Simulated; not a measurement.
# Hf5SnSi6O24: the cost of one run

Method: DFT PBEsol, scalar-relativistic, plane waves, PAW.

3 further runs of the same task are left out: 3 set aside as unsound or not needed.

## Step 1: Starting point

The cell holds 36 atoms (Hf5O24Si6Sn): a = 6.582 Å, b = 6.582 Å, c = 10.087 Å, α = 109.04°, β = 109.04°, γ = 90.00°.

The coordinates of this cell stand in the input of its own run.

The host was relaxed before at PBEsol: a = 6.582 Å, b = 6.582 Å, c = 5.966 Å, α = 90.00°, β = 90.00°, γ = 90.00° (conventional cell), 10.770 Å³/atom.

Places, in fractions of the supercell: Sn in place of Hf at (0.000, 0.000, 0.000). The start keeps the symmetry of the ideal site.

Earlier runs gave the host's free energy in this supercell, -110832.722 eV, its gap, 5.37 eV.

## Step 2: Charge 0, atoms relaxed

input.yaml reads:

```yaml
crystal:
  lattice:
    - [0.0, 6.5820233878, 0.0]
    - [6.5820233878, 0.0, 0.0]
    - [-3.2910116939, -3.2910116939, -8.9492009201]
  atoms:
    - { symbol: Sn, position: [0.0, 0.0, 0.0] }
    - { symbol: Hf, position: [0.6666666667, 0.6666666667, 0.3333333333] }
    - { symbol: Hf, position: [0.3333333333, 0.3333333333, 0.6666666667] }
    - { symbol: Hf, position: [0.75, 0.25, 0.5] }
    - { symbol: Hf, position: [0.4166666667, 0.9166666667, 0.8333333333] }
    - { symbol: Hf, position: [0.0833333333, 0.5833333333, 0.1666666667] }
    - { symbol: Si, position: [0.25, 0.75, 0.5] }
    - { symbol: Si, position: [0.9166666667, 0.4166666667, 0.8333333333] }
    - { symbol: Si, position: [0.5833333333, 0.0833333333, 0.1666666667] }
    - { symbol: Si, position: [0.1666666667, 0.1666666667, 0.3333333333] }
    - { symbol: Si, position: [0.8333333333, 0.8333333333, 0.6666666667] }
    - { symbol: Si, position: [0.5, 0.5, 1.0] }
    - { symbol: O, position: [0.7091666738, 0.8939583177, 0.7879166354] }
    - { symbol: O, position: [0.3758333405, 0.5606249843, 0.1212499687] }
    - { symbol: O, position: [0.0425000072, 0.227291651, 0.454583302] }
    - { symbol: O, position: [0.3106249843, 0.9954166282, 0.6212499687] }
    - { symbol: O, position: [0.977291651, 0.6620832949, 0.954583302] }
    - { symbol: O, position: [0.6439583177, 0.3287499615, 0.2879166354] }
    - { symbol: O, position: [0.3106249843, 0.6258333405, 0.6212499687] }
    - { symbol: O, position: [0.977291651, 0.2925000072, 0.954583302] }
    - { symbol: O, position: [0.6439583177, 0.9591666738, 0.2879166354] }
    - { symbol: O, position: [0.4120832949, 0.227291651, 0.454583302] }
    - { symbol: O, position: [0.0787499615, 0.8939583177, 0.7879166354] }
    - { symbol: O, position: [0.7454166282, 0.5606249843, 0.1212499687] }
    - { symbol: O, position: [0.772708349, 0.5879167051, 0.545416698] }
    - { symbol: O, position: [0.4393750157, 0.2545833718, 0.8787500313] }
    - { symbol: O, position: [0.1060416823, 0.9212500385, 0.2120833646] }
    - { symbol: O, position: [0.3741666595, 0.6893750157, 0.3787500313] }
    - { symbol: O, position: [0.0408333262, 0.3560416823, 0.7120833646] }
    - { symbol: O, position: [0.7074999928, 0.022708349, 0.045416698] }
    - { symbol: O, position: [0.0045833718, 0.6893750157, 0.3787500313] }
    - { symbol: O, position: [0.6712500385, 0.3560416823, 0.7120833646] }
    - { symbol: O, position: [0.3379167051, 0.022708349, 0.045416698] }
    - { symbol: O, position: [0.1060416823, 0.2908333262, 0.2120833646] }
    - { symbol: O, position: [0.772708349, 0.9574999928, 0.545416698] }
    - { symbol: O, position: [0.4393750157, 0.6241666595, 0.8787500313] }
  host:
    lattice:
      - [-3.2910116939, 3.2910116939, 2.9830669734]
      - [3.2910116939, -3.2910116939, 2.9830669734]
      - [3.2910116939, 3.2910116939, -2.9830669734]
    atoms:
      - { symbol: Hf, position: [0.0, 0.0, 0.0] }
      - { symbol: Hf, position: [0.75, 0.25, 0.5] }
      - { symbol: Si, position: [0.25, 0.75, 0.5] }
      - { symbol: Si, position: [0.5, 0.5, 0.0] }
      - { symbol: O, position: [0.1333334031, 0.318125047, 0.8152083561] }
      - { symbol: O, position: [0.068125047, 0.7529166908, 0.6847916439] }
      - { symbol: O, position: [0.068125047, 0.3833334031, 0.3152083561] }
      - { symbol: O, position: [0.5029166908, 0.318125047, 0.1847916439] }
      - { symbol: O, position: [0.681874953, 0.4970833092, 0.8152083561] }
      - { symbol: O, position: [0.6166665969, 0.931874953, 0.6847916439] }
      - { symbol: O, position: [0.2470833092, 0.931874953, 0.3152083561] }
      - { symbol: O, position: [0.681874953, 0.8666665969, 0.1847916439] }
basis:
  ecutwfc: 420
  xc_grid: 2
kpoints:
  mp_grid: { grid: [2, 2, 2], shift: [0.0, 0.0, 0.0] }
hamiltonian:
  xc: pbesol
scf:
  occupations: { method: gaussian, width: 0.02 }
output:
  forces: true
  stress: false
  eigenvalues: true
  charged_corrections: { defect_position: [0.0, 0.0, 0.0] }
relax:
  adjacent_minimum: "off"
  f_tol: 0.03
  max_steps: 40
```

Launch:

```console
$ dft run input.yaml --threads 8 --pin off --max-ram 16384MiB --backend cpu --events-out ev --progress --plain --runs-dir out
```

Q: Estimate wall time and peak memory on 8 threads of Arm Neoverse V2, shared host.

About 15 s, with a peak of 1.6 GiB.
